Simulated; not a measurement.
Crystal: EuGa4.

```xyz
5
Lattice="-2.2100 2.2100 5.3600 2.2100 -2.2100 5.3600 2.2100 2.2100 -5.3600" Properties=species:S:1:pos:R:3 pbc="T T T"
Eu    0.0000    0.0000    0.0000
Ga    0.0000    0.0000    6.6464
Ga    0.0000    0.0000    4.0736
Ga    2.2100    0.0000    2.6800
Ga    0.0000    2.2100    2.6800
```

Base run:

```yaml
Program: an electronic-structure code
Functional: PBEsol
Potentials_or_basis: built-in PAW
Cutoff: "420 eV (not typed: the program's choice for these potentials)"
k_mesh: 9 × 9 × 9
Occupations: fermi-dirac, width 0.05 eV
Spin: no spin polarisation
```

Its results: band gap on the k mesh none (metal or under the smearing width); pressure -5.5 GPa; largest force 0.398 eV/Å.

**Question.** After a change of settings the same cell gave: band gap on the k mesh none (metal or under the smearing width); pressure -2.1 GPa; net moment 6.88 μB per cell; largest force 0.366 eV/Å. Which change was it?
A. spin from no spin polarisation to collinear spin, random start
B. spin from no spin polarisation to collinear spin, ferromagnetic start
C. functional from PBEsol to r2SCAN; cutoff from 420 eV (not typed: the program's choice for these potentials) to 500 eV (not typed: the program's choice for these potentials); spin from no spin polarisation to non-collinear spin, ferromagnetic start, spin-orbit coupling; potential files from those of the base run to others of the same set

**Answer.** C.

Caveats: without U or exact exchange the f levels are misplaced, which can shift volumes; the PAW data sets come from PBE, with cores solved anew for the run's functional, which leaves a small shift of forces and pressure; the magnetic or orbital state may not be the lowest (some runs).

Wall times with 5 atoms in the input: PBEsol single point (3 runs), 16 to 49 s each on 2 threads of Arm Neoverse V2; r2SCAN band structure, 91 s on 2 threads of Intel Xeon Platinum 8488C (Sapphire Rapids); r2SCAN band structure with spin-orbit coupling, 11 min on 2 threads of Intel Xeon Platinum 8488C (Sapphire Rapids). Each time covers all that its run computed. The hosts were shared, so the times are rough. The program was a development build.
